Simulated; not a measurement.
Wires are cut from relaxed bulk AlAs (F-43m, 23.49 Å³/atom, gap on the mesh 1.50 eV); atoms and period are relaxed, and energies count from that bulk. Caps count from half an H2 molecule.

Method: DFT PBE, scalar-relativistic, plane waves, PAW.

Cutoff 420 eV; k points 1×1×8 on the computed 26-atom cell (Γ-centred); Gaussian smearing, width 0.05 eV; no spin polarisation.

Start ([110] wire, 14 host atoms a period with H caps):

```xyz
26
Lattice="19.7000 0.0000 0.0000 0.0000 19.6000 0.0000 0.0000 0.0000 4.0500" Properties=species:S:1:pos:R:3 pbc="T T T"
Al    9.8500    9.8000    0.0000
As    9.8500   11.2319    2.0250
As    9.8500    5.5043    2.0250
Al    7.8250   12.6638    2.0250
Al    7.8250    6.9362    2.0250
As   11.8750    8.3681    0.0000
Al   11.8750   12.6638    2.0250
Al   11.8750    6.9362    2.0250
As    7.8250   14.0957    0.0000
As    7.8250    8.3681    0.0000
Al    5.8000    9.8000    0.0000
Al   13.9000    9.8000    0.0000
As    5.8000   11.2319    2.0250
As   13.9000   11.2319    2.0250
H     9.8500    4.6267    0.7839
H     9.8500    4.6267    3.2661
H     6.5186    6.0124    2.0250
H    11.8750   13.5876    0.7186
H    11.8750   13.5876    3.3314
H    13.1814    6.0124    2.0250
H     9.0661   14.9733    0.0000
H     6.5839   14.9733    0.0000
H     4.4936    8.8762    0.0000
H    15.2064    8.8762    0.0000
H     4.5589   12.1095    2.0250
H    15.1411   12.1095    2.0250
```

**Question.** Relax it.

**Answer.** The free energy falls by 34 meV/atom.

```
excess energy (eV per host atom) : 0.381
line energy (eV/Å)               : 1.268
period (Å)                       : 4.206
gap on the mesh (eV)             : 0.86
```

Relaxed structure:
```
CELL_PARAMETERS angstrom
19.70000 0.00000 0.00000
0.00000 19.60000 0.00000
0.00000 0.00000 4.20571
ATOMIC_POSITIONS crystal
Al 0.50000 0.49529 0.00000
As 0.50473 0.56510 0.50000
As 0.50054 0.29585 0.50000
Al 0.40417 0.63490 0.50000
Al 0.38644 0.35451 0.50000
As 0.60535 0.42681 0.00000
Al 0.59705 0.65645 0.50000
Al 0.61417 0.35743 0.50000
As 0.40716 0.70580 0.00000
As 0.39449 0.42487 0.00000
Al 0.29030 0.49551 0.00000
Al 0.70708 0.50467 0.00000
As 0.29943 0.56711 0.50000
As 0.69440 0.57449 0.50000
H 0.49971 0.24375 0.23256
H 0.49971 0.24375 0.76744
H 0.32507 0.30173 0.50000
H 0.58709 0.70045 0.19247
H 0.58709 0.70045 0.80753
H 0.67400 0.30296 0.50000
H 0.47123 0.74853 0.00000
H 0.35422 0.76216 0.00000
H 0.21953 0.45652 0.00000
H 0.77571 0.46162 0.00000
H 0.23961 0.61636 0.50000
H 0.75894 0.61740 0.50000
```

Each run keeps its start's symmetry and one magnetic start, so lower states can exist.

It took 80 s on 4 threads of AMD EPYC 9R45 96-Core Processor (Zen 5), on a shared host, peak memory 3.1 GiB.